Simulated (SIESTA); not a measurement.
# TiGa under changes of volume

One of the cells (15.760 Å³/atom); the others are scaled copies at fixed shape and fractional positions:

```
CELL_PARAMETERS angstrom
2.81448 0.00000 0.00000
0.00000 2.81448 0.00000
0.00000 0.00000 3.97907
ATOMIC_POSITIONS crystal
Ga 0.00000 0.00000 0.00000
Ti 0.50000 0.50000 0.50000
```

The cell comes from a database or a generator and needn't be the stable form of this composition.

```yaml
Program: SIESTA 5.4.2
Functional: PBE
Potentials_or_basis: PseudoDojo 0.4 standard (PBE files)
Basis: DZP (energy shift 0.002 Ry; radii capped at 9.5 bohr)
Grid_cutoff: 800 Ry
Energy_shift: 0.002 Ry
k_mesh: 9 × 9 × 7
Occupations: fermi-dirac, width 0.05 eV
Spin: no spin polarisation
```

```tsv
volume (Å³/atom)	energy over the lowest point (meV/atom)	pressure (GPa)
14.524	47.38	12.6
14.833	?	?
15.142	12.65	6.0
15.760	0.00	0.5
16.069	1.41	-1.8
16.378	6.71	-3.6
```

Question: What does the run at 14.833 Å³/atom give?

Answer: Energy over the lowest point 26.79 meV/atom; pressure 8.9 GPa.

Worked out: A Birch-Murnaghan fit of order 3 (a polynomial in V^(-2/3)) to the other rows has its minimum at 15.84 Å³/atom with B0 = V·E''(V) = 124 GPa and B' = 3.0 at fixed shape and positions, which overstates the stiffness. It gives 26.98 meV/atom at 14.833 Å³/atom, against the run's 26.79, and -dE/dV = 9.0 GPa, against 8.9.

Energies are extrapolated to zero smearing.

Caveats: semicore shells carry a single zeta, which can move pressures by several GPa and volumes by a few percent; the basis of atomic orbitals isn't converged, which shifts pressures, moduli and gaps.

Run times: 6 timed runs behind this (PBE single point; inputs of 2 atoms) needed 2.7 to 2.8 min of wall time each (median 2.7 min), on one thread of Arm Neoverse V1. Launch command: `siesta < TiGa.fdf > TiGa.out 2>&1`. The hosts were shared with other jobs.
